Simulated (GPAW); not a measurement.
Crystal: Ti3Sn.

```
Sn Ti
1.0
     4.15693    0.00000    0.00000
     0.00000    4.15693    0.00000
     0.00000    0.00000    4.15693
Sn Ti
1 3
Direct
  0.00000 0.00000 0.00000
  0.00000 0.50000 0.50000
  0.50000 0.00000 0.50000
  0.50000 0.50000 0.00000
```

Measurements of this composition are mostly on another form, of space group No. 194.

Base run:

| Property | Result |
| --- | --- |
| Program | GPAW 26.7.0 |
| Functional | PBEsol |
| Potentials or basis | PAW data sets generated in the run's folder for this functional |
| Cutoff | 600 eV |
| Basis | pw |
| k mesh | 7 × 7 × 7 |
| Occupations | fermi-dirac, width 0.05 eV |
| Spin | no spin polarisation |

Its results: pressure -4.1 GPa.

Problem. The run is repeated on the same cell with these changes: functional from PBEsol to LDA; potentials or basis from PAW data sets generated in the run's folder for this functional to the program's PAW data sets (release 1.2.1) made for this functional. What comes out?

Solution. Pressure -8.0 GPa.

Wall time of the runs with 4 atoms in the input: PBEsol single point, 71 s on one thread of Arm Neoverse N1; LDA band structure, 2.5 min on one thread of Arm Neoverse V1. This isn't a like-for-like benchmark. The hosts were shared with other jobs, which can slow a run.
